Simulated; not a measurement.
Crystal: Tc.

```
CELL_PARAMETERS angstrom
2.73936 0.00000 0.00000
-1.36968 2.37235 0.00000
0.00000 0.00000 8.76968
ATOMIC_POSITIONS crystal
Tc 0.66667 0.33333 0.75000
Tc 0.00000 0.00000 0.50000
Tc 0.33333 0.66667 0.25000
Tc 0.00000 0.00000 0.00000
```

Base run:

```yaml
Program: an electronic-structure code
Functional: LDA
Potentials_or_basis: all-electron LAPW, scalar-relativistic
Cutoff: 243 eV (chosen from the basis error)
Basis_error_allowed: 0.002 eV/atom
k_mesh: 11 × 11 × 3
Occupations: fermi-dirac, width 0.05 eV
Spin: no spin polarisation
```

Its results: pressure -10.6 GPa.

Question: After a change of settings the same cell gave: pressure -5.3 GPa. Which change was it?
A. functional from LDA to r2SCAN
B. functional from LDA to PBEsol
C. functional from LDA to PBE

Answer: B.

PBEsol binds less tightly than LDA, so the same cell stands under more pressure.

Cost: 4 timed runs behind this (inputs of 4 atoms) needed 63 to 72 s of wall time each, on 2 threads of Intel Xeon at 2.5 GHz (Skylake/Cascade Lake). The hosts were shared with other jobs. The program was a development build.
